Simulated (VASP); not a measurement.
EuS:

```
Eu S
1.0
     0.00000    2.97850    2.97850
     2.97850    0.00000    2.97850
     2.97850    2.97850    0.00000
Eu S
1 1
Direct
  0.00000 0.00000 0.00000
  0.50000 0.50000 0.50000
```

| Item | Value |
| --- | --- |
| Program | VASP 6.6.1 |
| Task | relaxation of cell and atoms |
| Functional | PBEsol |
| Dispersion | D4 |
| Potentials or basis | VASP PAW PBE potentials, release 64 (Eu, S) |
| Cutoff | 600 eV |
| k mesh | 8 × 8 × 8 |
| Occupations | fermi-dirac, width 0.05 eV |
| Spin | collinear spin, ferromagnetic start |
| Starting moments | [7.0, 0.0] μB |

At the start: pressure -6.8 GPa; volume 26.42 Å³/atom.

**Question.** Where does the relaxation end?

**Answer.** Over 3 steps the energy falls by 85.6 meV/atom and the volume is 22.85 Å³/atom (-13.5 %); space group Fm-3m (No. 225, to 0.05 Å); moment 6.89 μB per cell.

The path:
```
step  energy change (eV)  largest force (eV/Å)  pressure (GPa)  volume (Å³)
   1              0.0000                0.0000           -6.80        52.85
   2             -0.1667                0.0000            1.46        44.73
   3             -0.1712                0.0000           -0.02        45.70
```

Final structure:
```yaml
crystal:
  lattice:
    - [0.00000, 2.83775, 2.83775]
    - [2.83775, 0.00000, 2.83775]
    - [2.83775, 2.83775, 0.00000]
  atoms:
    - { symbol: Eu, position: [0.00000, 0.00000, 0.00000] }
    - { symbol: S, position: [0.50000, 0.50000, 0.50000] }
```

Caveat: the PAW data sets were made with another functional, which shifts forces and pressure a little; the volume moved by -14 % from the deposited cell, more than functionals usually miss; a cell with one magnetic atom can't hold antiferromagnetic order, which such compounds often take; without U or exact exchange the f levels are misplaced, which can close gaps and shift moments and volumes; pairwise dispersion overbinds metals, which lowers pressure and volume.

Cost: the PBEsol+D4 cell relaxation behind this (2 atoms in its input) took 4 min of wall time on one MPI rank of Intel Xeon Platinum 8488C (Sapphire Rapids). Command: `mpirun -np 1 vasp_std > vasp.out`. The host was shared with other jobs.
